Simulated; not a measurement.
The system is MgSe.

```xyz
2
Lattice="0.0000 2.7255 2.7255 2.7255 0.0000 2.7255 2.7255 2.7255 0.0000" Properties=species:S:1:pos:R:3 pbc="T T T"
Se    2.7255    2.7255    2.7255
Mg    0.0000    0.0000    0.0000
```

- Program: an electronic-structure code
- Task: relaxation of cell and atoms
- Functional: PBE
- Potentials or basis: built-in PAW
- Cutoff: 420 eV (not typed: the program's choice for these potentials)
- k mesh: 8 × 8 × 8
- Occupations: fermi-dirac, width 0.05 eV
- Spin: no spin polarisation

At the start: volume 20.25 Å³/atom.

Task: Where does the relaxation end?

Result: It ends after 4 steps and the volume is 20.90 Å³/atom (+3.2 %); space group Fm-3m (No. 225, to 0.05 Å).

Step by step:
```tsv
step	energy change (eV)	largest force (eV/Å)	volume (Å³)
1	0.0000	0.0000	40.49
2	-0.0075	0.0000	42.06
3	-0.0079	0.0000	41.80
4	-0.0080	0.0000	41.80
```

Final structure:
```xyz
2
Lattice="0.0000 2.7545 2.7545 2.7545 0.0000 2.7545 2.7545 2.7545 0.0000" Properties=species:S:1:pos:R:3 pbc="T T T"
Se    2.7545    2.7545    2.7545
Mg    0.0000    0.0000    0.0000
```

Caveat: the plane-wave basis is chosen anew once the cell has moved, so the energies of steps on either side of that aren't comparable.

Run time: the PBE cell relaxation behind this (2 atoms in its input) took 2.1 s (wall time) on 2 threads of Intel Xeon 6975P-C (Granite Rapids), with a peak memory of 0.34 GiB. Command: `dft run input.yaml --threads 2 --pin off --max-ram 5632MiB --backend cpu --events-out ev --progress --plain --runs-dir out`. The host was shared with other jobs. The program was a development build.
